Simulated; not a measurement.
The system is Nb2O5.

```
Nb O
1.0
     6.50374   -1.92941    0.00000
     6.50374    1.92941    0.00000
    -0.05884    0.00000    4.01819
Nb O
2 5
Direct
  0.14652 0.14652 0.06806
  0.85348 0.85348 0.93194
  0.31490 0.31490 0.99457
  0.68510 0.68510 0.00543
  0.00000 0.00000 0.00000
  0.14904 0.14904 0.51563
  0.85096 0.85096 0.48437
```

The cell comes from a database or a generator and needn't be the stable form of this composition.

| Item | Value |
| --- | --- |
| Program | unnamed code |
| Task | relaxation of cell and atoms |
| Functional | PBEsol |
| Potentials or basis | built-in PAW |
| Cutoff | 420 eV (not typed: the program's choice for these potentials) |
| k mesh | 7 × 7 × 7 |
| Occupations | fermi-dirac, width 0.05 eV |
| Spin | no spin polarisation |

At the start: volume 14.41 Å³/atom.

Problem. How do energy, volume and symmetry change on relaxing?

Solution. It ends after 9 steps and the volume is 13.90 Å³/atom (-3.5 %); space group C2/m (No. 12, to 0.05 Å).

The path:
```csv
step,energy change (eV),largest force (eV/Å),volume (Å³)
1,0.0000,0.6001,100.84
2,-0.0881,0.1203,97.14
3,-0.0877,0.0532,97.53
4,-0.0879,0.0463,97.53
5,-0.0886,0.0105,97.41
6,-0.0886,0.0074,97.42
7,-0.0776,0.0077,97.42
8,-0.0782,0.0032,97.30
9,-0.0777,0.0032,97.30
```

Final structure:
```
Nb O
1.0
     6.43435   -1.91022    0.01016
     6.43435    1.91022    0.01016
    -0.05194    0.00000    3.95790
Nb O
2 5
Direct
  0.14662 0.14662 0.06237
  0.85338 0.85338 0.93763
  0.31515 0.31515 0.99626
  0.68485 0.68485 0.00374
  0.00000 0.00000 0.00000
  0.14888 0.14888 0.51324
  0.85112 0.85112 0.48676
```

Caveat: the plane-wave basis is chosen anew once the cell has moved, so the energies of steps on either side of that aren't comparable; the pressure holds a Pulay correction of +0.6 GPa for the finite cutoff; the PAW data sets come from PBE, with cores solved anew for the run's functional, which leaves a small shift of forces and pressure.

Timing: the PBEsol cell relaxation behind this (7 atoms in its input) needed 26 s (wall time) on 4 threads of Intel Xeon 6975P-C (Granite Rapids), with a peak memory of 0.68 GiB. The command was `dft run input.yaml --threads 4 --pin off --max-ram 11264MiB --backend cpu --events-out ev --progress --plain --runs-dir out`. The host was shared, and the program was a development build.
